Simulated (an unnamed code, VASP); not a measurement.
Given: the input of a run of the unnamed code on Ni3Ge.

The input input.yaml:

```yaml
crystal:
  lattice:
    - [3.5066398753, 0.0, 0.0]
    - [0.0, 3.5066398753, 0.0]
    - [0.0, 0.0, 3.5066398753]
  atoms:
    - { symbol: Ge, position: [0.0, 0.0, 0.0] }
    - { symbol: Ni, position: [0.5, 0.5, 0.0], spin: 1.0 }
    - { symbol: Ni, position: [0.0, 0.5, 0.5], spin: 1.0 }
    - { symbol: Ni, position: [0.5, 0.0, 0.5], spin: 1.0 }
hamiltonian:
  xc: pbe
  pseudopotentials: { kind: paw }
magnetization:
  spin_polarized: true
kpoints:
  mp_grid: { grid: [8, 8, 8] }
scf:
  occupations: { method: fermi_dirac, width: 0.05 }
output:
  forces: true
  stress: true
  eigenvalues: true
```

Potentials or basis: unnamed-code PAW.

Launch:

```bash
$ dft run input.yaml --threads 2 --pin off --max-ram 5120MiB --backend cpu --events-out ev --progress --plain --runs-dir out
```

Question: Translate it to VASP 6.6.1. Potentials there: VASP PAW PBE potentials, release 64 (Ge_d, Ni).

Answer: As run (the cutoff follows the program's own potentials):

INCAR

```
SYSTEM = Ni3Ge
  ALGO = Normal
  EDIFF = 1E-7
  ENCUT = 520
  GGA = PE
  ISIF = 2
  ISMEAR = -1
  ISPIN = 2
  LASPH = .TRUE.
  LCHARG = .FALSE.
  LMAXMIX = 4
  LORBIT = 11
  LREAL = .FALSE.
  LWAVE = .FALSE.
  MAGMOM = 0 1 1 1
  NBANDS = 34
  NELM = 100
  PREC = Accurate
  SIGMA = 0.05
```

Contents of KPOINTS:

```
k-points
0
G
  8 8 8
  0 0 0
```

POSCAR

```
Ni3Ge
1.0
    3.5066398753      0.0000000000      0.0000000000
    0.0000000000      3.5066398753      0.0000000000
    0.0000000000      0.0000000000      3.5066398753
Ge Ni
1 3
Direct
    0.0000000000      0.0000000000      0.0000000000
    0.5000000000      0.5000000000      0.0000000000
    0.0000000000      0.5000000000      0.5000000000
    0.5000000000      0.0000000000      0.5000000000
```

Potentials or basis: VASP PAW PBE potentials, release 64 (Ge_d, Ni).

Command:

```console
$ cat potpaw_PBE.64/Ge_d/POTCAR potpaw_PBE.64/Ni/POTCAR > POTCAR
$ mpirun -np 1 vasp_std > vasp.out
```

Both were run:

|  | VASP | unnamed code | unnamed code less VASP |
| --- | --- | --- | --- |
| gap on the k mesh at the Fermi level (eV) | none | none | - |
| pressure (GPa) | 13.5 | 13.3 | -0.14 |
| net moment per atom (μB) | 0.00 | 0.00 | 0.000 |

A gap of «none» marks a metal or a gap that the smearing closes. The two sets of potentials don't hold the same shells in valence.

Caveats: the starting moments weren't kept (unnamed code).

Time and hardware:

|  | unnamed code | VASP |
| --- | --- | --- |
| wall time | 9.8 s | not given |
| run on | 2 threads | 1 core |
| processor | Arm Neoverse N1 | Intel Xeon Platinum 8488C (Sapphire Rapids) |
| launch command | `dft run input.yaml --threads 2 --pin off --max-ram 5120MiB --backend cpu --events-out ev --progress --plain --runs-dir out` | `mpirun -np 1 vasp_std > vasp.out` |

Each run was timed once on a host shared with other jobs, which can slow it. A time includes anything else that the run computed. The unnamed code was a development build.
